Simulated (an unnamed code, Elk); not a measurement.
ZnO: quadrupole couplings from first principles

```
CELL_PARAMETERS angstrom
3.24940 0.00000 0.00000
-1.62470 2.81406 0.00000
0.00000 0.00000 5.20380
ATOMIC_POSITIONS crystal
Zn 0.33333 0.66667 0.00000
Zn 0.66667 0.33333 0.50000
O 0.33333 0.66667 0.38210
O 0.66667 0.33333 0.88210
```

Atoms are numbered in the order listed.

Structure: COD 9004178, as refined from experiment and not relaxed.

Methods: DFT, PBE, all-electron PAW with datasets made for the crystal, scalar-relativistic (unnamed code); DFT, PBE, all-electron APW+lo, Dirac cores, scalar-relativistic bands (Elk 11.2.3 with local patches); DFT, PBE, all-electron APW+lo, Dirac cores, scalar-relativistic bands with second-variational spin-orbit coupling (Elk 11.2.3 with local patches); DFT, PBE, PAW with the unnamed code's default frozen-core files, scalar-relativistic (unnamed code).

For the crystal-made all-electron datasets (AE datasets): a Γ-centred 11×11×6 k mesh, Fermi–Dirac smearing of 0.02 eV, cutoff 460 eV (chosen by the program for this cell), no spin polarisation. Elk uses a Γ-centred 10×10×6 k mesh, Fermi–Dirac smearing of 0.0136 eV, R·Kmax = 8 on the mean sphere radius, lmax = 10; the unnamed code's LAPW agrees with Elk's plain run of this crystal within 0.15 eV in the gap (where the two part, Elk's levels and gaps are left out). Elk uses a Γ-centred 10×10×6 k mesh, Fermi–Dirac smearing of 0.0136 eV, R·Kmax = 8 on the mean sphere radius, lmax = 10; the unnamed code's LAPW agrees with Elk's plain run of this crystal within 0.15 eV in the gap (where the two part, Elk's levels and gaps are left out); second-variational spin–orbit splittings of p shells run somewhat low. PAW takes a cutoff of 420 eV at this cell. The unnamed-code runs share mesh, smearing and spin set-up.

Vzz is the principal value of largest size of the traceless field-gradient tensor, in 10²¹ V/m², and η = (Vxx − Vyy)/Vzz with |Vzz| ≥ |Vyy| ≥ |Vxx|.

**Question.** Give the field gradient at each independent site.

**Answer.** 
```json
{"site": "Zn1", "site symmetry": "3m.", "Vzz (η), AE datasets": "0.75 (η = 0.00)", "Vzz (η), Elk": "0.74 (η = 0.00)", "Vzz (η), Elk + SOC": "0.74 (η = 0.00)", "Vzz (η), PAW": "0.75 (η = 0.00)"}
{"site": "O3", "site symmetry": "3m.", "Vzz (η), AE datasets": "-0.32 (η = 0.00)", "Vzz (η), Elk": "-0.34 (η = 0.00)", "Vzz (η), Elk + SOC": "-0.34 (η = 0.00)", "Vzz (η), PAW": "-0.33 (η = 0.00)"}
```

**Question.** Taking Q(Zn-67) = 0.15 b, what quadrupole coupling constant follows at Zn1 from AE datasets?

**Answer.** Cq = eQVzz/h = 24.180 MHz × 0.15 × (0.75) = 2.72 MHz.

Wall-clock times with 4 atoms in the input: unnamed code (3 runs), 43 to 92 s each. They ran on one thread of Arm Neoverse N1 or Intel Xeon Platinum 8488C (Sapphire Rapids), where recorded. Each time covers all that its run computed. Some hosts were shared, and the unnamed code was a development build.
